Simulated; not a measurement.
Crystal: SrC2.

```
Sr C
1.0
    -2.05715    2.05715    3.38300
     2.05715   -2.05715    3.38300
     2.05715    2.05715   -3.38300
Sr C
1 2
Direct
  0.00000 0.00000 0.00000
  0.58800 0.58800 0.00000
  0.41200 0.41200 0.00000
```

```yaml
Program: an electronic-structure code
Task: relaxation of cell and atoms
Functional: r2SCAN
Potentials_or_basis: built-in PAW
Cutoff: "500 eV (not typed: the program's choice for these potentials)"
k_mesh: 9 × 9 × 9
Occupations: fermi-dirac, width 0.05 eV
Spin: no spin polarisation
```

At the start: volume 19.09 Å³/atom.

Problem. How do energy, volume and symmetry change on relaxing?

Solution. It ends after 6 steps and the volume is 19.07 Å³/atom (-0.1 %); space group I4/mmm (No. 139, to 0.05 Å).

Step by step:
| step | energy change (eV) | largest force (eV/Å) | volume (Å³) |
| --- | --- | --- | --- |
| 1 | 0.0000 | 5.9483 | 57.27 |
| 2 | -0.1651 | 0.4001 | 55.66 |
| 3 | -0.1693 | 0.1179 | 58.36 |
| 4 | -0.1735 | 0.0131 | 57.28 |
| 5 | -0.1735 | 0.0043 | 57.22 |
| 6 | -0.1735 | 0.0044 | 57.22 |

Final structure:
```
CELL_PARAMETERS angstrom
-2.05037 2.05037 3.40292
2.05037 -2.05037 3.40292
2.05037 2.05037 -3.40292
ATOMIC_POSITIONS crystal
Sr 0.00000 0.00000 0.00000
C 0.59204 0.59204 0.00000
C 0.40796 0.40796 0.00000
```

Caveat: the plane-wave basis is chosen anew once the cell has moved, so the energies of steps on either side of that aren't comparable; the PAW data sets come from PBE, with cores solved anew for the run's functional, which leaves a small shift of forces and pressure.

Time and hardware: the r2SCAN cell relaxation behind this (3 atoms in its input) took 36 s (wall time) on 2 threads of Arm Neoverse V1, with a peak memory of 0.59 GiB. The command was `dft run input.yaml --threads 2 --pin off --max-ram 5632MiB --backend cpu --events-out ev --progress --plain --runs-dir out`. The host was shared, so the time is rough. The program was a development build.
